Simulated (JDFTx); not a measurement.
Crystal: YZn.

```
CELL_PARAMETERS angstrom
3.56000 0.00000 0.00000
0.00000 3.56000 0.00000
0.00000 0.00000 3.56000
ATOMIC_POSITIONS crystal
Y 0.00000 0.00000 0.00000
Zn 0.50000 0.50000 0.50000
```

| Quantity | Value |
| --- | --- |
| Program | JDFTx 1.7.0 (patched build) |
| Task | single point |
| Functional | PBE |
| Potentials or basis | PseudoDojo-SR-PBE-0.5-standard |
| Cutoff | 1143 eV |
| Density cutoff | 9143 eV |
| k mesh | 8 × 8 × 8 |
| Occupations | fermi-dirac, width 0.05 eV |
| Spin | no spin polarisation |

On this cell: largest force zero by symmetry; band gap on the k mesh none (metal or under the smearing width).

The same run follows on a disturbed copy (atoms moved at random, drawn with an rms of 0.05 Å):

```
CELL_PARAMETERS angstrom
3.56000 0.00000 0.00000
0.00000 3.56000 0.00000
0.00000 0.00000 3.56000
ATOMIC_POSITIONS crystal
Y 0.00131 0.99038 0.99347
Zn 0.48564 0.49526 0.49622
```

Q: What changes?

A: The energy (extrapolated to zero smearing) moves by +2.5 meV/atom; largest force 0.170 eV/Å; band gap on the k mesh none (metal or under the smearing width).

Forces in eV/Å, atoms in the order of the input:
```
Y   -0.160  0.050  0.028
Zn   0.160 -0.051 -0.029
```

Cost: of two timed runs behind this (PBE single point; inputs of 2 atoms), the shorter took 1.8 min of wall time and the longer 12 min, on one thread of Arm Neoverse V1. Launch command: `jdftx -c 1 -i YZn.in -o YZn.out`. The hosts were shared, so the times are rough.
